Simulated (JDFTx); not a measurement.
# HgS (Fm-3m) in JDFTx: further runs

The runs below take HgS through equation of state, with PBEsol.

Program: JDFTx 1.7.0 (patched build). These are calculated values, not measurements. Logs are shortened: lines on timing, memory, paths and dates and some standing lists are left out, and cuts for length are marked. The log counts tension as positive stress, the text compression.

### Step 1. The crystal as given

Symmetry: Fm-3m, No. 225, cubic system. Conventional cell: a = 5.582 Å, b = 5.582 Å, c = 5.582 Å, α = 90.00°, β = 90.00°, γ = 90.00°. Around Hg (site symmetry m-3m) lie 6 S at 2.79 Å. S (site symmetry m-3m) is surrounded by 6 Hg at 2.79 Å.

Measurements of this composition are mostly on another form, of space group No. 152.

### Step 2. Equation of state, PBEsol, 20.43 Å³/atom (volume scaled by 0.94)

File HgS.in:

```
include HgS.lattice
coords-type Lattice
include HgS.ionpos

ion-species pseudo/Hg.upf
ion-species pseudo/S.upf
elec-cutoff 33 264
elec-ex-corr gga-PBEsol
kpoint-folding 8 8 8
elec-smearing Fermi 0.0018374661
elec-n-bands 19
electronic-SCF nIterations 100 energyDiffThreshold 1e-09
electronic-minimize nIterations 30 energyDiffThreshold 1e-7
forces-output-coords Cartesian

dump-name run.$VAR
dump End Ecomponents EigStats BandEigs Kpoints Forces Stress
```

File HgS.lattice:

```
lattice \
    0.0000000000     5.1661231254     5.1661231254 \
    5.1661231254     0.0000000000     5.1661231254 \
    5.1661231254     5.1661231254     0.0000000000
```

File HgS.ionpos:

```
ion Hg     0.0000000000     0.0000000000     0.0000000000 1
ion S      0.5000000000     0.5000000000     0.5000000000 1
```

Potentials or basis: PseudoDojo-SR-PBEsol-0.4.1-standard.

On the command line:

```console
> jdftx -c 1 -i HgS.in -o HgS.out
```

Standard output:

```text
*************** JDFTx 1.7.0 (patched build) ***************

Input parsed successfully to the following command list (including defaults):
[... the input with its defaults ...]

---------- Setting up symmetries ----------

Found 48 point-group symmetries of the bravais lattice
Found 48 space-group symmetries with basis
Applied RMS atom displacement 0 bohrs to make symmetries exact.

---------- Initializing the Grid ----------
R =
[            0      5.16612      5.16612  ]
[      5.16612            0      5.16612  ]
[      5.16612      5.16612            0  ]
unit cell volume = 275.756
G =
[  -0.608114   0.608114   0.608114  ]
[   0.608114  -0.608114   0.608114  ]
[   0.608114   0.608114  -0.608114  ]
Minimum fftbox size, Smin = [  56  56  56  ]
Chosen fftbox size, S = [  56  56  56  ]

---------- Initializing tighter grid for wavefunction operations ----------
R =
[            0      5.16612      5.16612  ]
[      5.16612            0      5.16612  ]
[      5.16612      5.16612            0  ]
unit cell volume = 275.756
G =
[  -0.608114   0.608114   0.608114  ]
[   0.608114  -0.608114   0.608114  ]
[   0.608114   0.608114  -0.608114  ]
Minimum fftbox size, Smin = [  40  40  40  ]
Chosen fftbox size, S = [  40  40  40  ]

---------- Exchange Correlation functional ----------
Initalized PBEsol GGA exchange.
Initalized PBEsol GGA correlation.

---------- Setting up pseudopotentials ----------
Width of ionic core gaussian charges (only for fluid interactions / plotting) set to 0

Reading pseudopotential file 'pseudo/Hg.upf':
  'Hg' pseudopotential, 'PBESOL' functional
  Generated using ONCVPSP code by D. R. Hamann
  20 valence electrons, 4 orbitals, 7 projectors, 1001 radial grid points, with lMax = 3
    5S    l: 0   occupation:  2.0   eigenvalue: -4.345523
    5P    l: 1   occupation:  6.0   eigenvalue: -2.445050
    5D    l: 2   occupation: 10.0   eigenvalue: -0.363070
    6S    l: 0   occupation:  2.0   eigenvalue: -0.252345
  Core radius for overlap checks: 1.57 bohrs.

Reading pseudopotential file 'pseudo/S.upf':
  'S' pseudopotential, 'PBESOL' functional
  Generated using ONCVPSP code by D. R. Hamann
  6 valence electrons, 2 orbitals, 6 projectors, 1001 radial grid points, with lMax = 2
    3S    l: 0   occupation:  2.0   eigenvalue: -0.631879
    3P    l: 1   occupation:  4.0   eigenvalue: -0.256451
  Core radius for overlap checks: 1.58 bohrs.

Initialized 2 species with 2 total atoms.

Folded 1 k-points by 8x8x8 to 512 k-points.

---------- Setting up k-points, bands, fillings ----------
Reduced to 29 k-points under symmetry.
Computing the number of bands and number of electrons
Calculating initial fillings.
nElectrons:  26.000000   nBands: 19   nStates: 29

----- Setting up reduced wavefunction bases (one per k-point) -----
average nbasis = 2496.615 , ideal nbasis = 2496.831

---------- Setting up ewald sum ----------
Optimum gaussian width for ewald sums = 2.346364 bohr.
Real space sum over 1331 unit cells with max indices [  5  5  5  ]
Reciprocal space sum over 2197 terms with max indices [  6  6  6  ]

---------- Allocating electronic variables ----------
Initializing wave functions:  linear combination of atomic orbitals
Note: number of bands (19) exceeds available atomic orbitals (14)
Hg pseudo-atom occupations:   s ( 2 2 )  p ( 6 )  d ( 10 )
S pseudo-atom occupations:   s ( 2 )  p ( 4 )
	FillingsUpdate:  mu: +0.476110052  nElectrons: 26.000000
LCAOMinimize: Iter:   0  F: -166.3226491269581402  |grad|_K:  3.521e-03  alpha:  1.000e+00
	FillingsUpdate:  mu: +0.433739006  nElectrons: 26.000000
LCAOMinimize: Iter:   1  F: -166.3555675667678315  |grad|_K:  1.827e-04  alpha:  4.963e-01  linmin:  2.539e-01  cgtest: -1.001e+00
	FillingsUpdate:  mu: +0.433719712  nElectrons: 26.000000
[... 5 lines of inner loops ...]
LCAOMinimize: Iter:   4  F: -166.3556569689954472  |grad|_K:  1.186e-06  alpha:  9.374e-01  linmin:  2.690e-04  cgtest:  6.004e-02
	FillingsUpdate:  mu: +0.435480101  nElectrons: 26.000000
LCAOMinimize: Iter:   5  F: -166.3556569740024429  |grad|_K:  2.638e-07  alpha:  6.797e-01  linmin: -1.581e-04  cgtest:  1.038e-03
LCAOMinimize: Converged (|Delta F|<1.000000e-06 for 2 iters).

-------- Electronic minimization -----------
Will mix electronic density at each iteration.
	FillingsUpdate:  mu: +0.435480101  nElectrons: 26.000000
	FillingsUpdate:  mu: +0.430712043  nElectrons: 26.000000
SCF: Cycle:  0   F: -166.409796336973784   dF: -5.414e-02   |Residual|: 6.634e-02   |deigs|: 1.363e-01
	FillingsUpdate:  mu: +0.419321187  nElectrons: 26.000000
SCF: Cycle:  1   F: -166.417811548179515   dF: -8.015e-03   |Residual|: 1.931e-02   |deigs|: 1.158e-02
	FillingsUpdate:  mu: +0.415844227  nElectrons: 26.000000
SCF: Cycle:  2   F: -166.418179211889736   dF: -3.677e-04   |Residual|: 5.663e-03   |deigs|: 2.791e-03
	FillingsUpdate:  mu: +0.415679048  nElectrons: 26.000000
SCF: Cycle:  3   F: -166.418190528353108   dF: -1.132e-05   |Residual|: 2.107e-03   |deigs|: 1.079e-03
	FillingsUpdate:  mu: +0.415872781  nElectrons: 26.000000
SCF: Cycle:  4   F: -166.418192158514273   dF: -1.630e-06   |Residual|: 2.863e-04   |deigs|: 3.511e-04
	FillingsUpdate:  mu: +0.415865545  nElectrons: 26.000000
SCF: Cycle:  5   F: -166.418192557234590   dF: -3.987e-07   |Residual|: 1.018e-04   |deigs|: 1.667e-04
	FillingsUpdate:  mu: +0.415890727  nElectrons: 26.000000
SCF: Cycle:  6   F: -166.418192682306000   dF: -1.251e-07   |Residual|: 3.646e-05   |deigs|: 9.982e-05
	FillingsUpdate:  mu: +0.415888990  nElectrons: 26.000000
SCF: Cycle:  7   F: -166.418192727617054   dF: -4.531e-08   |Residual|: 1.355e-05   |deigs|: 9.065e-05
	FillingsUpdate:  mu: +0.415893732  nElectrons: 26.000000
SCF: Cycle:  8   F: -166.418192741951657   dF: -1.433e-08   |Residual|: 8.767e-06   |deigs|: 8.286e-05
	FillingsUpdate:  mu: +0.415892726  nElectrons: 26.000000
SCF: Cycle:  9   F: -166.418192747297809   dF: -5.346e-09   |Residual|: 3.561e-06   |deigs|: 9.474e-05
	FillingsUpdate:  mu: +0.415893601  nElectrons: 26.000000
SCF: Cycle: 10   F: -166.418192748631384   dF: -1.334e-09   |Residual|: 8.702e-06   |deigs|: 7.325e-05
	FillingsUpdate:  mu: +0.415893418  nElectrons: 26.000000
SCF: Cycle: 11   F: -166.418192749400760   dF: -7.694e-10   |Residual|: 1.714e-06   |deigs|: 2.329e-04
	FillingsUpdate:  mu: +0.415893529  nElectrons: 26.000000
SCF: Cycle: 12   F: -166.418192749534654   dF: -1.339e-10   |Residual|: 2.211e-06   |deigs|: 7.003e-05
SCF: Converged (|Delta E|<1.000000e-09 for 2 iters).

Setting wave functions to eigenvectors of Hamiltonian

# Stress tensor in Cartesian coordinates [Eh/a0^3]:
[  3.04548e-05            0            0  ]
[            0  3.04548e-05            0  ]
[            0            0  3.04548e-05  ]

# Ionic positions in lattice coordinates:
ion Hg   0.000000000000000   0.000000000000000   0.000000000000000 1
ion S   0.500000000000000   0.500000000000000   0.500000000000000 1

# Forces in Cartesian coordinates:
force Hg   0.000000000000000   0.000000000000000   0.000000000000000 1
force S  -0.000000000000000   0.000000000000000   0.000000000000000 1

# Energy components:
   Eewald =     -109.3922706546987058
       EH =       45.4972705232392940
     Eloc =     -142.0904314285508008
      Enl =        7.4927140821321006
      Exc =      -30.5822998535106869
 Exc_core =       11.1563096904824324
       KE =       51.5008184560727997
-------------------------------------
     Etot =     -166.4178891848335695
       TS =        0.0003035647010893
-------------------------------------
        F =     -166.4181927495346542

IonicMinimize: Iter:   0  F: -166.418192749534654  |grad|_K:  7.401e-41
IonicMinimize: Converged (|grad|_K<1.000000e-04).

#--- Lowdin population analysis ---
# oxidation-state Hg +1.027
# oxidation-state S -0.836

Dumping 'run.eigStats' ...
	eMin: -3.794607 at state 0 ( [ +0.000000 +0.000000 +0.000000 ] spin 0 )
	HOMO: +0.413922 at state 10 ( [ +0.000000 +0.125000 -0.250000 ] spin 0 )
	mu  : +0.415894
	LUMO: +0.417256 at state 9 ( [ +0.000000 +0.125000 -0.375000 ] spin 0 )
	eMax: +0.933272 at state 20 ( [ +0.000000 +0.500000 +0.500000 ] spin 0 )
	HOMO-LUMO gap: +0.003334
	Optical gap  : +0.045016 at state 9 ( [ +0.000000 +0.125000 -0.375000 ] spin 0 )
Done!
```

Wall time 70 s (1 thread of Arm Neoverse V1, shared host); peak memory 0.11 GiB.

Results:

```yaml
Free_energy: -4528.4697 eV
Pressure: -0.9 GPa
Band_gap_on_the_k_mesh: none (metal or under the smearing width)
Loewdin_charges: Hg +1.03; S -0.84 e
```

### Step 3. Equation of state, PBEsol, 20.87 Å³/atom (volume scaled by 0.96)

Changes to HgS.in since step 2:

```diff
@@ -16,2 +16,2 @@
 dump-name run.$VAR
-dump End Ecomponents EigStats BandEigs Kpoints Forces Stress
+dump End Ecomponents EigStats BandEigs Kpoints Forces Stress ElecDensity Dtot KEdensity
```

File HgS.lattice:

```
lattice \
    0.0000000000     5.2025054728     5.2025054728 \
    5.2025054728     0.0000000000     5.2025054728 \
    5.2025054728     5.2025054728     0.0000000000
```

HgS.ionpos is that of step 2.

Potentials or basis: PseudoDojo-SR-PBEsol-0.4.1-standard.

On the command line:

```console
> jdftx -c 1 -i HgS.in -o HgS.out
```

Wall time 71 s (1 thread of Arm Neoverse V1, shared host); peak memory 0.12 GiB.

Results (log left out):

```
Free energy            : -4528.4606 eV
Pressure               : -2.5 GPa
Band gap on the k mesh : none (metal or under the smearing width)
Loewdin charges        : Hg +1.02; S -0.83 e
```

### Step 4. Equation of state, PBEsol, 21.30 Å³/atom (volume scaled by 0.98)

HgS.in is that of step 3.

File HgS.lattice:

```
lattice \
    0.0000000000     5.2383859548     5.2383859548 \
    5.2383859548     0.0000000000     5.2383859548 \
    5.2383859548     5.2383859548     0.0000000000
```

HgS.ionpos is that of step 3.

On the command line:

```console
> jdftx -c 1 -i HgS.in -o HgS.out
```

It took 71 s on 1 thread of Arm Neoverse V1, shared host; peak memory 0.12 GiB.

Results (log left out):

| Property | Result |
| --- | --- |
| Free energy | -4528.4436 eV |
| Pressure | -3.8 GPa |
| Band gap on the k mesh | none (metal or under the smearing width) |
| Loewdin charges | Hg +1.01; S -0.82 e |

### Step 5. Equation of state, PBEsol, 21.74 Å³/atom

HgS.in is that of step 4.

File HgS.lattice:

```
lattice \
    0.0000000000     5.2737815282     5.2737815282 \
    5.2737815282     0.0000000000     5.2737815282 \
    5.2737815282     5.2737815282     0.0000000000
```

HgS.ionpos is that of step 4.

On the command line:

```console
> jdftx -c 1 -i HgS.in -o HgS.out
```

Run time: 71 s. Hardware: 1 thread of Arm Neoverse V1, shared host; peak memory 0.13 GiB.

Results (log left out):

```yaml
Free_energy: -4528.4196 eV
Pressure: -5.0 GPa
Band_gap_on_the_k_mesh: none (metal or under the smearing width)
Loewdin_charges: Hg +1.00; S -0.82 e
```

### Step 6. Equation of state, PBEsol, 22.17 Å³/atom (volume scaled by 1.02)

HgS.in is that of step 5.

File HgS.lattice:

```
lattice \
    0.0000000000     5.3087082514     5.3087082514 \
    5.3087082514     0.0000000000     5.3087082514 \
    5.3087082514     5.3087082514     0.0000000000
```

HgS.ionpos is that of step 5.

Potentials or basis: PseudoDojo-SR-PBEsol-0.4.1-standard.

On the command line:

```console
> jdftx -c 1 -i HgS.in -o HgS.out
```

It took 72 s on 1 thread of Arm Neoverse V1, shared host; peak memory 0.13 GiB.

Results (log left out):

| Property | Result |
| --- | --- |
| Free energy | -4528.3895 eV |
| Pressure | -6.1 GPa |
| Band gap on the k mesh | none (metal or under the smearing width) |
| Loewdin charges | Hg +0.99; S -0.81 e |

### Step 7. Equation of state, PBEsol, 22.60 Å³/atom (volume scaled by 1.04)

HgS.in is that of step 6.

File HgS.lattice:

```
lattice \
    0.0000000000     5.3431813490     5.3431813490 \
    5.3431813490     0.0000000000     5.3431813490 \
    5.3431813490     5.3431813490     0.0000000000
```

HgS.ionpos is that of step 6.

On the command line:

```console
> jdftx -c 1 -i HgS.in -o HgS.out
```

Run time: 72 s. Hardware: 1 thread of Arm Neoverse V1, shared host; peak memory 0.13 GiB.

It converged, with:

| Property | Result |
| --- | --- |
| Free energy | -4528.3541 eV |
| Pressure | -7.0 GPa |
| Band gap on the k mesh | none (metal or under the smearing width) |
| Loewdin charges | Hg +0.98; S -0.81 e |

### Step 8. Equation of state, PBEsol, 23.04 Å³/atom (volume scaled by 1.06)

HgS.in is that of step 7.

File HgS.lattice:

```
lattice \
    0.0000000000     5.3772152689     5.3772152689 \
    5.3772152689     0.0000000000     5.3772152689 \
    5.3772152689     5.3772152689     0.0000000000
```

HgS.ionpos is that of step 7.

On the command line:

```console
> jdftx -c 1 -i HgS.in -o HgS.out
```

Run time: 75 s. Hardware: 1 thread of Arm Neoverse V1, shared host; peak memory 0.13 GiB.

The run converged. Its results:

* Free energy: -4528.3141 eV
* Pressure: -7.8 GPa
* Band gap on the k mesh: none (metal or under the smearing width)
* Loewdin charges: Hg +0.97; S -0.80 e

### Step 9. Equation of state, PBEsol

Potentials or basis: PseudoDojo-SR-PBEsol-0.4.1-standard.

This step only gathers the single runs of the series.

What came out:

| Quantity | Value |
| --- | --- |
| Equilibrium volume | 20.21 Å³/atom (rough: see the caveat) |
| Bulk modulus | 83 GPa (rough) |

Energy against volume, from the lowest point:
| volume (Å³/atom) | energy (meV/atom) |
| --- | --- |
| 20.431 | 0.00 |
| 20.866 | 4.55 |
| 21.301 | 13.07 |
| 21.736 | 25.07 |
| 22.170 | 40.11 |
| 22.605 | 57.80 |
| 23.040 | 77.79 |

Caveat: the minimum lies near or beyond the end of the volumes run. The run has no spin-orbit coupling, so splittings on Hg are missing.
